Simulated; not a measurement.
# Sn (Fd-3m): equation of state

Aim: energy against volume of Sn in PBE, for its equilibrium volume and stiffness.

Everything below comes from runs of the program. Logs are shortened: lines on timing, memory, paths and dates and some standing lists are left out, and cuts for length are marked.

### Step 1. The crystal as given

The structure is cubic, space group Fd-3m (No. 227). Conventional cell: a = 6.467 Å, b = 6.467 Å, c = 6.467 Å, α = 90.00°, β = 90.00°, γ = 90.00°. Sn (site symmetry -43m) is surrounded by 4 Sn at 2.80 Å.

This isn't the form of Sn at room conditions, which is tetragonal (white tin).

### Step 2. Single point, PBE, 31.77 Å³/atom (volume scaled by 0.94)

input.yaml

```yaml
crystal:
  lattice:
    - [0.0, 3.1673376916, 3.1673376916]
    - [3.1673376916, 0.0, 3.1673376916]
    - [3.1673376916, 3.1673376916, 0.0]
  atoms:
    - { symbol: Sn, position: [0.75, 0.75, 0.75] }
    - { symbol: Sn, position: [0.5, 0.5, 0.5] }
hamiltonian:
  xc: pbe
  pseudopotentials: { kind: paw }
kpoints:
  mp_grid: { grid: [7, 7, 7] }
scf:
  occupations: { method: fermi_dirac, width: 0.05 }
output:
  forces: true
  stress: true
  eigenvalues: true
  write_density: true
  write_potential: true
  elf: true
  volumetric_format: npy
```

Potentials or basis: built-in PAW.

Run with:

```
$ dft run input.yaml --threads 1 --pin off --max-ram 2560MiB --backend cpu --events-out ev --progress --plain --runs-dir out
```

The program printed:

```text
Warning: RAYON_NUM_THREADS=1 ignored (pool sized by the plan → 1); use --threads N
Engine: dft, aarch64-unknown-linux-gnu
Pseudopotentials: kind: paw
Pseudopotential: Sn, paw, valence charge 14, recommended cutoff 420 eV (normal), Sn.paw
Functional definition: PBE
  parameter kappa = 0.804
  parameter beta = 0.06672455060314922
  exchange = pbe_x(kappa = kappa, mu = beta*pi^2/3)
  correlation = pbe_c(beta = beta)
Crystal: 2 atoms, lattice volume = 63.550 Å³
Basis set: ecut = 420 eV, 1243 PW (Γ), exchange–correlation on 60×60×60 points (8 copies of the dense FFT grid, shifted against one another)
Bands: 18, of which v1, the nominal top of the filled ones, is band 14 counted from 1 (13 counted from 0)
Symmetry: 48 space group operations
Space group: Fd-3m (ITA 227), of the structure as read, at distance tolerance 4.0e-5 Å
k-points: 20 of 343
Non-local potential: Sn, projectors of the file, l = 0: 2, l = 1: 2, l = 2: 2, l = 3: 2
PAW form: soft (Blöchl's): semilocal exchange-correlation on the pseudo side does not see the compensation charge
PAW one-centre angular grid: Sn, 590 points (default); XC on 64 Gauss nodes
Initial density: superposition of atomic densities (neutral atoms: chi_scale 0, normalization atom), corrected by the library's trained network
Initial wavefunctions: pseudopotential atomic-orbital guess
Functional: x = pbe(κ = 0.804, μ = 0.2195149727645171), c = pbe(β = 0.06672455060314922)
SCF iter   1: F=—  HF=-12048.201580 eV  |F-HF|=—  |Δ(HF+E_count)|=         —  Δρ=6.70e-4  dr2=1.79e-4  ethr=1.77e-3  ⟨swp⟩=6.0  Hψ=1936  notcnv=0
preconditioner: auto → none  [insulator: Δε(μ)=0.202 eV  Ē_g=20.444 eV  σ=0.050 eV  W_gap=0.56  n_scr=14 (ndim 8)  ℏωp=24.6 eV  f_vac=0.074  D(μ)=0.17/eV (n_scr^D=0)  ε∞_Penn≈2.5]
SCF iter   2: F=—  HF=-12048.200542 eV  |F-HF|=—  |Δ(HF+E_count)|=   1.04e-3  Δρ=4.59e-4  dr2=9.31e-5  ethr=6.38e-7  ⟨swp⟩=2.0  Hψ=809  notcnv=0
SCF iter   3: F=—  HF=-12048.200540 eV  |F-HF|=—  |Δ(HF+E_count)|=   2.04e-6  Δρ=2.55e-4  dr2=2.44e-5  ethr=3.32e-7  ⟨swp⟩=2.5  Hψ=651  notcnv=0
SCF iter   4: F=—  HF=-12048.200584 eV  |F-HF|=—  |Δ(HF+E_count)|=   4.41e-5  Δρ=1.08e-4  dr2=3.90e-6  ethr=8.71e-8  ⟨swp⟩=2.0  Hψ=643  notcnv=0
SCF iter   5: F=—  HF=-12048.200609 eV  |F-HF|=—  |Δ(HF+E_count)|=   2.45e-5  Δρ=1.01e-4  dr2=4.66e-6  ethr=1.39e-8  ⟨swp⟩=3.0  Hψ=670  notcnv=0
SCF iter   6: F=—  HF=-12048.200606 eV  |F-HF|=—  |Δ(HF+E_count)|=   2.41e-6  Δρ=2.95e-5  dr2=4.03e-7  ethr=1.39e-8  ⟨swp⟩=2.1  Hψ=608  notcnv=0
SCF iter   7: F=-12048.200606 eV  HF=-12048.200606 eV  |F-HF|=2.84e-10  |Δ(HF+E_count)|=   2.20e-7  Δρ=1.07e-6  dr2=3.95e-10  ethr=3.57e-10  ⟨swp⟩=7.2  Hψ=2358  notcnv=0
SCF 1 converged in 7 iterations: F = -12048.200606 eV  dr2 = 3.95e-10
SCF converged after 7 iterations
Free energy (F): -12048.200606 eV
Harris-Foulkes:  -12048.200606 eV  (|F-HF|=2.84e-10)
Internal energy: -12048.199185 eV  (E = F + TS)
E sigma→0 (E₀):  -12048.199896 eV
Entropy (-TS):   -0.001421 eV (-0.711 meV/atom)
Fermi energy:    8.864098 eV
--- Per-component energies (eV) ---
  E_band       = -225.242333
  E_kinetic    = 377.226123
  E_local      = -2210.958942  (includes V_loc(G=0)·N_el)
  E_nonlocal   = -63.560854
  E_hartree    = 1290.787770
  E_xc         = -765.000377
  E_vxc        = -192.381025  (∫ρ·V_xc dr)
  E_paw        = -8276.676554  (= ΣΔE_a)
  E_vpaw       = -717.142258  (= ΣTr[D̂ρ^β])
  E_aug_tail   = -0.000001  (compensation charges beyond the density's cutoff)
  E_ewald      = -2400.016350
  E_smearing   = -0.001421  (= −TS)
  E_closure    = -0.000000  (closes the sum)
  Σ components = -12048.200606   (vs F -12048.200606, Δ=0.00e0)
--- Forces (eV/Å), atoms counted from 1 ---
  atom   1  Sn     0.00000000    -0.00000000     0.00000000
  atom   2  Sn     0.00000000     0.00000000     0.00000000
  max |Σ_I F_I| component: 2.54e-17 eV/Å
--- Stress (GPa, compression-positive) ---
        7.623119      -0.000000       0.000000
       -0.000000       7.623119       0.000000
       -0.000000      -0.000000       7.623119
  P = ⅓ Tr σ = 7.6231 GPa (76.231 kbar)
--- Band table (eV; the first three rows and the last of 20) ---
  k-point 0: bands = ["-13.0555", "-13.0555", "-13.0555", "-12.9853", "-12.9853", "-12.6107", "-12.6107", "-12.6107", "-12.5922", "-12.5922", "-2.3192", "8.6779", "8.8824", "8.8824", "8.8824", "10.9574", "10.9574", "10.9574"]
  k-point 1: bands = ["-13.0717", "-13.0717", "-13.0499", "-12.9620", "-12.9620", "-12.6384", "-12.6384", "-12.6182", "-12.5687", "-12.5687", "-2.1070", "6.4292", "8.4887", "8.4887", "9.5952", "11.4515", "11.4515", "12.0390"]
  k-point 2: bands = ["-13.0903", "-13.0903", "-13.0369", "-12.9294", "-12.9294", "-12.6653", "-12.6653", "-12.6354", "-12.5491", "-12.5491", "-1.5009", "4.1513", "7.9247", "7.9247", "9.2268", "12.0027", "12.0027", "14.1398"]
  k-point 19: bands = ["-13.1441", "-13.1285", "-12.9285", "-12.8456", "-12.8212", "-12.7811", "-12.7743", "-12.7096", "-12.5038", "-12.4887", "0.6179", "1.5671", "5.1246", "6.0131", "11.0638", "12.9240", "13.4422", "13.4916"]
```

It took 2.6 s on 1 thread of Arm Neoverse V1, shared host; peak memory 0.3 GiB.

What came out:

| Item | Value |
| --- | --- |
| Free energy | -12048.2006 eV |
| Pressure | 7.6 GPa |
| Band gap on the k mesh | none (metal or under the smearing width) |

### Step 3. Single point, PBE, 32.45 Å³/atom (volume scaled by 0.96)

input.yaml: that of step 2 with these lines changed.

```diff
@@ -2,5 +2,5 @@
   lattice:
-    - [0.0, 3.1673376916, 3.1673376916]
-    - [3.1673376916, 0.0, 3.1673376916]
-    - [3.1673376916, 3.1673376916, 0.0]
+    - [0.0, 3.1896436215, 3.1896436215]
+    - [3.1896436215, 0.0, 3.1896436215]
+    - [3.1896436215, 3.1896436215, 0.0]
   atoms:
```

Potentials or basis: built-in PAW.

Run with:

```
$ dft run input.yaml --threads 1 --pin off --max-ram 2560MiB --backend cpu --events-out ev --progress --plain --runs-dir out
```

It took 2 s on 1 thread of Arm Neoverse V1, shared host; peak memory 0.31 GiB.

It converged, with:

```
Free energy            : -12048.2589 eV
Pressure               : 6.2 GPa
Band gap on the k mesh : none (metal or under the smearing width)
```

### Step 4. Single point, PBE, 33.13 Å³/atom (volume scaled by 0.98)

input.yaml: that of step 3 with these lines changed.

```diff
@@ -2,5 +2,5 @@
   lattice:
-    - [0.0, 3.1896436215, 3.1896436215]
-    - [3.1896436215, 0.0, 3.1896436215]
-    - [3.1896436215, 3.1896436215, 0.0]
+    - [0.0, 3.2116418589, 3.2116418589]
+    - [3.2116418589, 0.0, 3.2116418589]
+    - [3.2116418589, 3.2116418589, 0.0]
   atoms:
```

Run with:

```
$ dft run input.yaml --threads 1 --pin off --max-ram 2560MiB --backend cpu --events-out ev --progress --plain --runs-dir out
```

Wall time 2.6 s (1 thread of Arm Neoverse V1, shared host); peak memory 0.31 GiB.

Results (log left out):

| Item | Value |
| --- | --- |
| Free energy | -12048.3060 eV |
| Pressure | 5.0 GPa |
| Band gap on the k mesh | none (metal or under the smearing width) |

### Step 5. Single point, PBE, 33.80 Å³/atom

input.yaml: that of step 4 with these lines changed.

```diff
@@ -2,5 +2,5 @@
   lattice:
-    - [0.0, 3.2116418589, 3.2116418589]
-    - [3.2116418589, 0.0, 3.2116418589]
-    - [3.2116418589, 3.2116418589, 0.0]
+    - [0.0, 3.2333428, 3.2333428]
+    - [3.2333428, 0.0, 3.2333428]
+    - [3.2333428, 3.2333428, 0.0]
   atoms:
```

Run with:

```
$ dft run input.yaml --threads 1 --pin off --max-ram 2560MiB --backend cpu --events-out ev --progress --plain --runs-dir out
```

It took 2.1 s on 1 thread of Arm Neoverse V1, shared host; peak memory 0.31 GiB.

The run converged. Its results:

```yaml
Free_energy: -12048.3429 eV
Pressure: 3.8 GPa
Band_gap_on_the_k_mesh: none (metal or under the smearing width)
```

### Step 6. Single point, PBE, 34.48 Å³/atom (volume scaled by 1.02)

input.yaml

```yaml
crystal:
  lattice:
    - [0.0, 3.2547562903, 3.2547562903]
    - [3.2547562903, 0.0, 3.2547562903]
    - [3.2547562903, 3.2547562903, 0.0]
  atoms:
    - { symbol: Sn, position: [0.75, 0.75, 0.75] }
    - { symbol: Sn, position: [0.5, 0.5, 0.5] }
hamiltonian:
  xc: pbe
  pseudopotentials: { kind: paw }
kpoints:
  mp_grid: { grid: [7, 7, 7] }
scf:
  occupations: { method: fermi_dirac, width: 0.05 }
output:
  forces: true
  stress: true
  eigenvalues: true
```

Potentials or basis: built-in PAW.

Run with:

```
$ dft run input.yaml --threads 1 --pin off --max-ram 2560MiB --backend cpu --events-out ev --progress --plain --runs-dir out
```

It took 1.6 s on 1 thread of Arm Neoverse V1, shared host; peak memory 0.3 GiB.

Results (log left out):

| Quantity | Value |
| --- | --- |
| Free energy | -12048.3708 eV |
| Pressure | 2.8 GPa |
| Band gap on the k mesh | none (metal or under the smearing width) |

### Step 7. Single point, PBE, 35.16 Å³/atom (volume scaled by 1.04)

input.yaml: that of step 6 with these lines changed.

```diff
@@ -2,5 +2,5 @@
   lattice:
-    - [0.0, 3.2547562903, 3.2547562903]
-    - [3.2547562903, 0.0, 3.2547562903]
-    - [3.2547562903, 3.2547562903, 0.0]
+    - [0.0, 3.2758916636, 3.2758916636]
+    - [3.2758916636, 0.0, 3.2758916636]
+    - [3.2758916636, 3.2758916636, 0.0]
   atoms:
```

Potentials or basis: built-in PAW.

Run with:

```
$ dft run input.yaml --threads 1 --pin off --max-ram 2560MiB --backend cpu --events-out ev --progress --plain --runs-dir out
```

The program printed:

```text
Warning: RAYON_NUM_THREADS=1 ignored (pool sized by the plan → 1); use --threads N
Engine: dft, aarch64-unknown-linux-gnu
Pseudopotentials: kind: paw
Pseudopotential: Sn, paw, valence charge 14, recommended cutoff 420 eV (normal), Sn.paw
Functional definition: PBE
  parameter kappa = 0.804
  parameter beta = 0.06672455060314922
  exchange = pbe_x(kappa = kappa, mu = beta*pi^2/3)
  correlation = pbe_c(beta = beta)
Crystal: 2 atoms, lattice volume = 70.310 Å³
Basis set: ecut = 420 eV, 1363 PW (Γ), exchange–correlation on 64×64×64 points (8 copies of the dense FFT grid, shifted against one another)
Bands: 18, of which v1, the nominal top of the filled ones, is band 14 counted from 1 (13 counted from 0)
Symmetry: 48 space group operations
Space group: Fd-3m (ITA 227), of the structure as read, at distance tolerance 4.1e-5 Å
[... 31 lines left out ...]
  E_vxc        = -190.783094  (∫ρ·V_xc dr)
  E_paw        = -8275.791609  (= ΣΔE_a)
  E_vpaw       = -715.757928  (= ΣTr[D̂ρ^β])
  E_aug_tail   = -0.000001  (compensation charges beyond the density's cutoff)
  E_ewald      = -2320.486459
  E_smearing   = -0.002295  (= −TS)
  E_closure    = 0.000000  (closes the sum)
  Σ components = -12048.390624   (vs F -12048.390624, Δ=0.00e0)
--- Forces (eV/Å), atoms counted from 1 ---
  atom   1  Sn     0.00000000     0.00000000    -0.00000000
  atom   2  Sn     0.00000000     0.00000000    -0.00000000
  max |Σ_I F_I| component: 2.78e-17 eV/Å
--- Stress (GPa, compression-positive) ---
        1.900517      -0.000000       0.000000
       -0.000000       1.900517       0.000000
       -0.000000      -0.000000       1.900517
  P = ⅓ Tr σ = 1.9005 GPa (19.005 kbar)
--- Band table (eV; the first three rows and the last of 20) ---
  k-point 0: bands = ["-14.1555", "-14.1555", "-14.1555", "-14.1000", "-14.1000", "-13.8129", "-13.8129", "-13.8129", "-13.8073", "-13.8073", "-2.9418", "6.6428", "7.5597", "7.5597", "7.5597", "9.6298", "9.6298", "9.6298"]
  k-point 1: bands = ["-14.1676", "-14.1676", "-14.1510", "-14.0828", "-14.0828", "-13.8380", "-13.8380", "-13.8185", "-13.7854", "-13.7854", "-2.7509", "4.9922", "7.2233", "7.2233", "7.9917", "10.0648", "10.0648", "10.4681"]
  k-point 2: bands = ["-14.1821", "-14.1821", "-14.1404", "-14.0581", "-14.0581", "-13.8598", "-13.8598", "-13.8316", "-13.7694", "-13.7694", "-2.2096", "2.9957", "6.7255", "6.7255", "7.6865", "10.5964", "10.5964", "12.3856"]
  k-point 19: bands = ["-14.2232", "-14.2115", "-14.0556", "-13.9929", "-13.9767", "-13.9470", "-13.9417", "-13.8928", "-13.7350", "-13.7236", "-0.3251", "0.5483", "4.2751", "5.0546", "9.6621", "11.3122", "11.9617", "11.9994"]
```

Wall time 1.6 s (1 thread of Arm Neoverse V1, shared host); peak memory 0.3 GiB.

Results:

* Free energy: -12048.3906 eV
* Pressure: 1.9 GPa
* Band gap on the k mesh: none (metal or under the smearing width)

### Step 8. Single point, PBE, 35.83 Å³/atom (volume scaled by 1.06)

input.yaml: that of step 7 with these lines changed.

```diff
@@ -2,5 +2,5 @@
   lattice:
-    - [0.0, 3.2758916636, 3.2758916636]
-    - [3.2758916636, 0.0, 3.2758916636]
-    - [3.2758916636, 3.2758916636, 0.0]
+    - [0.0, 3.2967577782, 3.2967577782]
+    - [3.2967577782, 0.0, 3.2967577782]
+    - [3.2967577782, 3.2967577782, 0.0]
   atoms:
```

Run with:

```
$ dft run input.yaml --threads 1 --pin off --max-ram 2560MiB --backend cpu --events-out ev --progress --plain --runs-dir out
```

Run time: 1.6 s. Hardware: 1 thread of Arm Neoverse V1, shared host; peak memory 0.31 GiB.

Results (log left out):

* Free energy: -12048.4032 eV
* Pressure: 1.1 GPa
* Band gap on the k mesh: none (metal or under the smearing width)

### Step 9. Equation of state, PBE

Potentials or basis: built-in PAW.

This step only gathers the single runs of the series.

What came out:

| Item | Value |
| --- | --- |
| Equilibrium volume | 36.86 Å³/atom (rough: see the caveat) |
| Bulk modulus | 36 GPa (rough) |

Energy against volume, from the lowest point:
| volume (Å³/atom) | energy (meV/atom) |
| --- | --- |
| 31.775 | 101.29 |
| 32.451 | 72.14 |
| 33.127 | 48.62 |
| 33.803 | 30.13 |
| 34.479 | 16.17 |
| 35.155 | 6.28 |
| 35.831 | 0.00 |

Caveat: the minimum lies near or beyond the end of the volumes run.
